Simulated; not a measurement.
# NbRu under changes of volume

One of the cells (15.210 Å³/atom); the others are scaled copies at fixed shape and fractional positions:

```
CELL_PARAMETERS angstrom
3.00000 0.00000 0.00000
0.00000 3.00000 0.00000
0.00000 0.00000 3.38000
ATOMIC_POSITIONS crystal
Ru 0.50000 0.50000 0.50000
Nb 0.00000 0.00000 0.00000
```

* Program: an electronic-structure code
* Functional: PBEsol
* Potentials or basis: all-electron LAPW, scalar-relativistic
* Cutoff: 256 eV (chosen from the basis error)
* Basis error allowed: 0.001 eV/atom
* k mesh: 9 × 9 × 8
* Occupations: fermi-dirac, width 0.05 eV
* Spin: no spin polarisation

```csv
volume (Å³/atom),energy over the lowest point (meV/atom),pressure (GPa)
14.297,81.03,23.8
14.602,?,?
14.906,17.60,10.4
15.210,3.64,4.6
15.514,0.00,-0.6
15.818,5.69,-5.3
16.123,19.82,-9.5
```

Problem. What does the run at 14.602 Å³/atom give?

Solution. Energy over the lowest point 42.98 meV/atom; pressure 16.7 GPa.

Worked out: A Birch-Murnaghan fit of order 3 (a polynomial in V^(-2/3)) to the other rows has its minimum at 15.48 Å³/atom with B0 = V·E''(V) = 253 GPa and B' = 4.1 at fixed shape and positions, which overstates the stiffness. It gives 42.93 meV/atom at 14.602 Å³/atom, against the run's 42.98, and -dE/dV = 16.6 GPa, against 16.7.

Energies are extrapolated to zero smearing.

The runs don't all hold the same shells in valence.

Cost: 7 timed runs behind this (PBEsol single point; inputs of 2 atoms) needed 28 to 29 s of wall time each (median 28 s), on one thread of Arm Neoverse V1. Launch command: `dft run input.yaml --threads 1 --pin off --max-ram 3072MiB --backend cpu --events-out ev --progress --plain --runs-dir out`. The hosts were shared with other jobs. The program was a development build.
